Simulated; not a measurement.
**Relaxation of Si**

All numbers below come from DFT r2SCAN, scalar-relativistic, plane waves, PAW. Run with 500 eV cutoff, 12×12×4 k-mesh, Gaussian smearing of 0.02 eV, no spin polarisation.

What was changed: biaxial strain in the a-b plane, c and atoms relaxed: -3.0 %.

Command:

```bash
dft run input.yaml --threads 1 --pin off --max-ram 2560MiB --backend cpu --events-out ev --progress --plain --runs-dir out
```

Input:

```yaml
crystal:
  lattice:
    - [3.7169511069, 0.0, 0.0]
    - [-1.8584755534, 3.2189740832, 0.0]
    - [0.0, 0.0, 6.4559726954]
  atoms:
    - { symbol: Si, position: [0.3333333333, 0.6666666667, 0.0644119269] }
    - { symbol: Si, position: [0.6666666667, 0.3333333333, 0.5644119269] }
    - { symbol: Si, position: [0.3333333333, 0.6666666667, 0.4355880731] }
    - { symbol: Si, position: [0.6666666667, 0.3333333333, 0.9355880731] }
basis:
  ecutwfc: 500
kpoints:
  mp_grid: { grid: [12, 12, 4] }
hamiltonian:
  xc: r2scan
scf:
  occupations: { method: gaussian, width: 0.02 }
output:
  forces: true
  stress: true
  eigenvalues: true
relax:
  adjacent_minimum: "off"
  f_tol: 0.008
  max_steps: 40
  cell: { stress_tol: 0.015, fix: [a, b, gamma] }
```

F is the free energy. Steps run on the plane waves of an earlier cell, but the last one, and at times one on the way, on a freshly chosen basis, so a repeated geometry can differ a little in energy. The held parts of the cell keep their stress, so P needn't end at zero.

Steps:

```tsv
step	F − F(1) (eV)	largest force component (eV/Å)	V (Å³/atom)	P (GPa)
1	0.0000	0.328	19.311	4.66
2	-0.0103	0.093	19.193	5.20
3	-0.0109	0.011	19.175	5.25
4	-0.0110	0.000	19.172	5.28
5	-0.0109	0.000	19.172	5.28
```

Relaxed structure:

```xyz
4
Lattice="3.7170 0.0000 0.0000 -1.8585 3.2190 0.0000 0.0000 0.0000 6.4094" Properties=species:S:1:pos:R:3 pbc="T T T"
Si    0.0000    2.1460    0.4223
Si    1.8585    1.0730    3.6270
Si    0.0000    2.1460    2.7824
Si    1.8585    1.0730    5.9871
```

It takes space group P6_3/mmc (No. 194, hexagonal). Conventional cell: a = 3.717 Å, b = 3.717 Å, c = 6.409 Å, α = 90.00°, β = 90.00°, γ = 120.00°. Si (site symmetry 3m) has 4 Si at 2.31 to 2.36 Å as nearest neighbours.

The run converged. The run took 30 s on 1 thread of Arm Neoverse V2, with other jobs on the host, peak memory 0.55 GiB.